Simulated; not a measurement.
Crystal: SiO2.

```
Si O
1.0
     5.06052    0.00000    0.00000
    -2.53026    4.38254    0.00000
     0.00000    0.00000    5.54135
Si O
3 6
Direct
  0.50000 0.00000 0.00000
  0.50000 0.50000 0.66667
  0.00000 0.50000 0.33333
  0.20861 0.79139 0.16667
  0.20861 0.41721 0.50000
  0.41721 0.20861 0.83333
  0.79139 0.20861 0.16667
  0.79139 0.58279 0.50000
  0.58279 0.79139 0.83333
```

The cell comes from a database or a generator and needn't be the stable form of this composition.

Base run:

| Item | Value |
| --- | --- |
| Program | unnamed code |
| Functional | LDA |
| Potentials or basis | all-electron LAPW, scalar-relativistic |
| Cutoff | 514 eV (chosen from the basis error) |
| Basis error allowed | 0.002 eV/atom |
| k mesh | 6 × 6 × 5 |
| Occupations | fermi-dirac, width 0.05 eV |
| Spin | no spin polarisation |

Its results: band gap on the k mesh 5.45 eV, indirect (least direct gap 5.65 eV); pressure -1.6 GPa; largest force 0.010 eV/Å.

Q: The run is repeated on the same cell with these changes: functional from LDA to PBEsol. What comes out?

A: Band gap on the k mesh 5.63 eV, indirect (least direct gap 5.83 eV); pressure 2.4 GPa; largest force 0.160 eV/Å.

PBEsol binds less tightly than LDA, so the same cell stands under more pressure.

Wall time of the runs with 9 atoms in the input: LDA band structure, 30 s; PBEsol band structure, 30 s. They ran on 8 threads of Intel Xeon Platinum 8375C (Ice Lake). The times give a sense of scale, and aren't a controlled comparison. The hosts were shared with other jobs. The program was a development build.
